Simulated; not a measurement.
## Ti3C2: a faulty run and its cure

Someone meant to compute Ti3C2 with PBE, plane waves and PAW and wrote this input. Its settings were carried over from an input for a code that works in rydberg.

```yaml
crystal:
  lattice:
    - [3.0666049652, 0.0, 0.0]
    - [-1.5333024826, 2.6557578032, 0.0]
    - [0.0, 0.0, 15.11715007]
  atoms:
    - { symbol: Ti, position: [0.3333333333, 0.6666666667, 0.84387771] }
    - { symbol: Ti, position: [0.6666666667, 0.3333333333, 0.34387771] }
    - { symbol: Ti, position: [0.6666666667, 0.3333333333, 0.15612229] }
    - { symbol: Ti, position: [0.3333333333, 0.6666666667, 0.65612229] }
    - { symbol: Ti, position: [0.0, 0.0, 0.0] }
    - { symbol: Ti, position: [0.0, 0.0, 0.5] }
    - { symbol: C, position: [0.6666666667, 0.3333333333, 0.91410376] }
    - { symbol: C, position: [0.3333333333, 0.6666666667, 0.41410376] }
    - { symbol: C, position: [0.6666666667, 0.3333333333, 0.58589624] }
    - { symbol: C, position: [0.3333333333, 0.6666666667, 0.08589624] }
basis:
  ecutwfc: 50
kpoints:
  mp_grid: { grid: [12, 12, 4] }
hamiltonian:
  xc: pbe
scf:
  occupations: { method: gaussian, width: 0.1 }
  max_iter: 52
output:
  forces: true
  stress: true
  eigenvalues: true
```

Command:

```bash
dft run input.yaml --threads 2 --pin off --max-ram 5120MiB --backend cpu --events-out ev --progress --plain --runs-dir out
```

The program printed (HF is the Harris–Foulkes energy, dr2 the density residual in eV):

```text
Warning: basis.ecutwfc = 50 eV is below the records' recommended 420 eV, and the density's cutoff is lower with it unless basis.ecutrho_ratio is high enough to keep the records' density cutoff: compare with a run at a higher cutoff
Pseudopotential: Ti, paw, valence charge 12, recommended cutoff 420 eV (normal)
Pseudopotential: C, paw, valence charge 4, recommended cutoff 420 eV (normal)
Crystal: 10 atoms, lattice volume = 123.116 Å³
Basis set: ecut = 50 eV, 95 PW (Γ), exchange–correlation on 16×16×72 points (8 copies of the dense FFT grid, shifted against one another)
Bands: 54, of which v1, the nominal top of the filled ones, is band 44 counted from 1 (43 counted from 0)
Symmetry: 24 space group operations
Space group: P63/mmc (ITA 194), of the structure as read, at distance tolerance 5.0e-5 Å
k-points: 57 of 576
Initial density: superposition of atomic densities, corrected by the library's trained network
SCF iter   1: HF=-14951.981276 eV  Δρ=9.25e-1  dr2=8.95e2
SCF iter   2: HF=-14552.605064 eV  Δρ=6.20e-1  dr2=4.32e2
SCF iter   3: HF=-14194.583042 eV  Δρ=9.11e-2  dr2=1.44e1
SCF iter   4: HF=-14188.020760 eV  Δρ=1.87e-2  dr2=5.72e-1
   ...
SCF iter   8: HF=-14187.848836 eV  Δρ=1.97e-4  dr2=6.28e-5
SCF iter   9: HF=-14187.848828 eV  Δρ=1.49e-4  dr2=3.72e-5
SCF iter  10: F=-14187.848816 eV  HF=-14187.848816 eV  Δρ=7.76e-6  dr2=8.00e-8
the search or the solves at the SCF's close seem to have found levels that the self-consistency loop had missed (the run counts 1). By its estimate they hold under 1e-12 electrons; where the run keeps them, the occupations were computed again with them
SCF 1 converged in 10 iterations: F = -14187.848816 eV  dr2 = 8.00e-8
SCF converged after 10 iterations
Free energy (F): -14187.848816 eV
E sigma→0 (E₀):  -14187.838586 eV
Entropy (-TS):   -0.020459 eV (-2.046 meV/atom)
Fermi energy:    23.164950 eV
--- Forces (eV/Å), atoms counted from 1 ---
  atom   1  Ti     0.00000000     0.00000000     5.98880396
  atom   2  Ti    -0.00000000    -0.00000000     5.98880396
  atom   3  Ti     0.00000000    -0.00000000    -5.98880396
  atom   4  Ti     0.00000000     0.00000000    -5.98880396
  atom   5  Ti    -0.00000000    -0.00000000     0.00000000
  atom   6  Ti    -0.00000000     0.00000000     0.00000000
  atom   7  C     -0.00000000     0.00000000     4.44232801
  atom   8  C     -0.00000000     0.00000000     4.44232801
  atom   9  C      0.00000000    -0.00000000    -4.44232801
  atom  10  C      0.00000000     0.00000000    -4.44232801
--- Stress (GPa, compression-positive) ---
    -1977.627005       0.000000       0.000000
        0.000000   -1977.627005      -0.000000
        0.000000      -0.000000   -1986.103160
  P = ⅓ Tr σ = -1980.4524 GPa (-19804.524 kbar)
```

**Question.** Which fault does the input hold?
A. A relaxation cut at too few steps
B. No empty bands beside a smearing
C. A cutoff meant in rydberg typed as eV
D. A smearing that washes the moments out
E. Spin-orbit coupling without non-collinear spin

**Answer.** C. A bare number is read in eV; 1 Ry is 13.606 eV. The cure is a cutoff in eV, here the recommended one.

Fix (which also takes the iteration limit of the reference run):

```diff
 basis:
-  ecutwfc: 50
+  ecutwfc: 420
 scf:
-  max_iter: 52
```

Result of the mended run: a largest force of 0.039 eV/Å, no gap. The faulty run's energy lay 182 eV per atom higher.

Time of the mended run: 22 s on 2 threads of Intel(R) Xeon(R) Processor @ 2.70GHz (shared host), peak memory 0.64 GiB.